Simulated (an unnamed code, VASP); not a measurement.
# One calculation of RbCl, two programs

File INCAR:

```
  PREC = Accurate
  ENCUT = 600
  EDIFF = 1E-6
  ISMEAR = 0
  SIGMA = 0.02
  LREAL = F
  LASPH = T
  NELM = 60
  ALGO = Normal
  ISIF = 3
  LWAVE = F
  LCHARG = F
  IBRION = 2
  NSW = 100
  EDIFFG = -0.005
```

File KPOINTS:

```
regular mesh
0
Gamma
  6 6 6
```

Contents of POSCAR:

```
RbCl
1.0
    3.7400000000      0.0000000000      0.0000000000
    0.0000000000      3.7400000000      0.0000000000
    0.0000000000      0.0000000000      3.7400000000
Rb Cl
1 1
Direct
    0.0000000000      0.0000000000      0.0000000000
    0.5000000000      0.5000000000      0.5000000000
```

Input for the unnamed code:

```yaml
crystal:
  lattice:
    - [3.74, 0.0, 0.0]
    - [0.0, 3.74, 0.0]
    - [0.0, 0.0, 3.74]
  atoms:
    - { symbol: Rb, position: [0.0, 0.0, 0.0] }
    - { symbol: Cl, position: [0.5, 0.5, 0.5] }
basis:
  ecutwfc: 420
kpoints:
  mp_grid: { grid: [6, 6, 6] }
hamiltonian:
  xc: lda
scf:
  occupations: { method: gaussian, width: 0.02 }
output:
  forces: true
  stress: true
  eigenvalues: true
relax:
  adjacent_minimum: "off"
  f_tol: 0.005
  max_steps: 80
  cell: { stress_tol: 0.05 }
```

Measurements of this composition are mostly on another form, of space group No. 225.

Alike in both runs: task relaxation of cell and atoms; functional LDA; k mesh 6 × 6 × 6; occupations gaussian, width 0.02 eV; no spin polarisation.

```csv
,VASP,unnamed code
version,VASP 6.6.1,unnamed code
potentials or method,"VASP PAW LDA potentials, release 64 (Rb_sv, Cl)","scalar-relativistic, plane waves, PAW"
plane-wave cutoff (eV),600,420
valence electrons in the cell,16,16
```

The unnamed code gave:

| Quantity | Value |
| --- | --- |
| gap on the k mesh at the Fermi level, each at its own relaxed structure (eV) | 5.11 |
| relaxed volume (Å³/atom) | 27.09 |
| relaxed cell length with the largest relative difference (Å) | 3.784 |
| energy change over the relaxation (meV/atom) | -3 |

Problem. What did VASP give for the same quantities?

Solution. gap on the k mesh at the Fermi level, each at its own relaxed structure (eV): 5.09; relaxed volume (Å³/atom): 27.22; relaxed cell length with the largest relative difference (Å): 3.790; energy change over the relaxation (meV/atom): -4.

A k mesh can miss the band edges.

How long it took:

- unnamed code: 1.9 s of wall time on 2 threads (processor not recorded), started by `dft run input.yaml --threads 2 --pin off --max-ram 5120MiB --backend cpu --events-out ev --progress --plain --runs-dir out`.

Each run was timed once on a shared host, so it is rough. The unnamed code's time covers its whole relaxation, of 4 steps. The unnamed code was a development build.
